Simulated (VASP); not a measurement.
GdCl3:

```xyz
8
Lattice="7.3630 0.0000 0.0000 -3.6815 6.3765 0.0000 0.0000 0.0000 4.1050" Properties=species:S:1:pos:R:3 pbc="T T T"
Gd    3.6815    2.1255    3.0788
Gd    0.0000    4.2510    1.0263
Cl   -1.1313    5.8199    3.0788
Cl    4.4745    3.8897    1.0263
Cl    1.9243    4.4464    3.0788
Cl    4.8128    0.5567    1.0263
Cl   -0.7930    2.4869    3.0788
Cl    1.7572    1.9302    1.0263
```

| Item | Value |
| --- | --- |
| Program | VASP 6.6.1 |
| Task | single point |
| Functional | PBE |
| Potentials or basis | VASP PAW PBE potentials, release 64 (Gd, Cl) |
| Cutoff | 520 eV |
| k mesh | 4 × 4 × 7 |
| Occupations | fermi-dirac, width 0.05 eV |
| Spin | collinear spin, ferromagnetic start |
| Starting moments | [7.0, 7.0, 0.0, 0.0, 0.0, 0.0, 0.0, 0.0] μB |

On this cell: pressure 1.5 GPa; largest force 0.056 eV/Å; net moment 14.00 μB per cell; site moments Gd +6.78; Cl -0.00 μB; band gap on the k mesh 2.16 eV, indirect (least direct gap 2.20 eV).

The same run follows on a disturbed copy (atoms moved at random, drawn with an rms of 0.05 Å):

```
Gd Cl
1.0
     7.36300    0.00000    0.00000
    -3.68150    6.37655    0.00000
     0.00000    0.00000    4.10500
Gd Cl
2 6
Direct
  0.66317 0.33279 0.74311
  0.32896 0.67074 0.25290
  0.31351 0.92133 0.73844
  0.91385 0.61134 0.24784
  0.60574 0.68973 0.76160
  0.68538 0.07929 0.24491
  0.07926 0.38663 0.75341
  0.39357 0.30288 0.27168
```

**Question.** What changes?

**Answer.** The energy moves by +11.7 meV/atom; pressure 2.1 GPa; largest force 0.615 eV/Å; net moment 14.00 μB per cell; site moments Gd +6.78; Cl -0.00 μB; band gap on the k mesh 2.10 eV, indirect (least direct gap 2.14 eV).

Forces in eV/Å, atoms in the order of the input:
```
Gd   0.227  0.096  0.285
Gd   0.179 -0.283 -0.051
Cl  -0.432 -0.344  0.272
Cl  -0.049  0.091  0.022
Cl  -0.122  0.190 -0.078
Cl   0.360  0.214  0.010
Cl   0.172  0.073 -0.024
Cl  -0.336 -0.038 -0.436
```

Stress tensor (GPa, compression positive):
```
2.22 0.08 0.04
0.08 1.83 0.17
0.04 0.17 2.17
```

Caveats: spin-orbit coupling is left out, which moves the levels of the heavy elements; an odd mesh through Γ misses points on the zone boundary, where band edges often lie; without U or exact exchange the f levels are misplaced, which can shift volumes.

Run times: of two timed runs behind this (PBE single point; inputs of 8 atoms), the shorter took 7.1 min of wall time and the longer 33 min, on one MPI rank of Intel Xeon 6975P-C (Granite Rapids). Launch command: `mpirun -np 1 vasp_std > vasp.out`. The hosts were shared with other jobs, which can slow a run.
